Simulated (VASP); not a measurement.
Al2O3:

```
Al O
1.0
     2.39880    1.38495    4.46271
    -2.39880    1.38495    4.46271
     0.00000   -2.76990    4.46271
Al O
4 6
Direct
  0.69320 0.69320 0.69320
  0.30680 0.30680 0.30680
  0.50000 0.50000 0.50000
  0.00000 0.00000 0.00000
  0.10797 0.39604 0.72036
  0.27964 0.89203 0.60396
  0.60396 0.27964 0.89203
  0.39604 0.72036 0.10797
  0.72036 0.10797 0.39604
  0.89203 0.60396 0.27964
```

Measurements of this composition are mostly on another form, of space group No. 167.

Base run:

- Program: VASP 6.6.1
- Functional: r2SCAN
- Potentials or basis: VASP PAW PBE potentials, release 64 (Al, O)
- Cutoff: 520 eV
- k mesh: 5 × 5 × 5
- Occupations: fermi-dirac, width 0.05 eV
- Spin: no spin polarisation

Its results: band gap on the k mesh 6.95 eV, indirect (least direct gap 6.97 eV).

Question: The run is repeated on the same cell with these changes: functional from r2SCAN to PBE; cutoff from 520 eV to 900 eV. What comes out?

Answer: Band gap on the k mesh 6.07 eV, indirect (least direct gap 6.09 eV).

r2SCAN gives the wider gap, since meta-GGAs in the generalised Kohn-Sham scheme recover part of the derivative discontinuity.

Wall time of the runs with 10 atoms in the input: PBE band structure, 13 min on one MPI rank of Intel Xeon Platinum 8559C (Emerald Rapids); r2SCAN band structure, 14 min on one MPI rank of Intel Xeon Platinum 8375C (Ice Lake). Launch command: `mpirun -np 1 vasp_std > vasp.out`. This isn't a like-for-like benchmark. The hosts were shared with other jobs, which can slow a run.
